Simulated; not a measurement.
The system is BaSO4.

```
Ba S O
1.0
     0.00000    3.69878    3.69878
     3.69878    0.00000    3.69878
     3.69878    3.69878    0.00000
Ba S O
1 1 4
Cartesian
  3.6988 3.6988 3.6988
  0.0000 0.0000 0.0000
  6.5366 6.5366 6.5366
  6.5366 4.5598 4.5598
  4.5598 4.5598 6.5366
  4.5598 6.5366 4.5598
```

The cell comes from a database or a generator and needn't be the stable form of this composition.

```yaml
Program: an electronic-structure code
Task: single point
Functional: PBE
Potentials_or_basis: built-in PAW
Cutoff: "420 eV (not typed: the program's choice for these potentials)"
k_mesh: 6 × 6 × 6
Occupations: fermi-dirac, width 0.05 eV
Spin: no spin polarisation
```

On this cell: pressure 0.4 GPa; largest force 0.212 eV/Å; band gap on the k mesh 4.49 eV, indirect (least direct gap 4.50 eV).

The same run follows on a disturbed copy (atoms moved at random, drawn with an rms of 0.05 Å):

```
CELL_PARAMETERS angstrom
0.00000 3.69878 3.69878
3.69878 0.00000 3.69878
3.69878 3.69878 0.00000
ATOMIC_POSITIONS crystal
Ba 0.50070 0.50920 0.48129
S 0.99731 0.99883 0.00328
O 0.87840 0.88176 0.88644
O 0.34373 0.87759 0.89096
O 0.87710 0.88120 0.35669
O 0.88307 0.34562 0.88828
```

Question: What does the disturbed cell give?

Answer: The energy moves by +2.5 meV/atom; pressure 0.1 GPa; largest force 1.254 eV/Å; band gap on the k mesh 4.46 eV, indirect (least direct gap 4.47 eV).

Forces on the atoms (eV/Å):
```
Ba   0.027  0.040 -0.003
S   -0.013 -0.079 -1.252
O    0.305  0.227  0.257
O   -0.355  0.395  0.390
O   -0.262 -0.285  0.269
O    0.298 -0.299  0.339
```

Stress tensor (GPa, compression positive):
```
 0.03 -1.43  0.06
-1.43  0.22  0.19
 0.06  0.19  0.17
```

Caveats: spin-orbit coupling is left out, which moves the levels of the heavy elements.

A k mesh can miss the band edges.

Timing: of two timed runs behind this (PBE single point; inputs of 6 atoms), the shorter took 2.5 s of wall time and the longer 12 s, on 2 threads of AMD EPYC 7R43 (Zen 3). Launch command: `dft run input.yaml --threads 2 --pin off --max-ram 5120MiB --backend cpu --events-out ev --progress --plain --runs-dir out`. The hosts were shared, and the program was a development build.
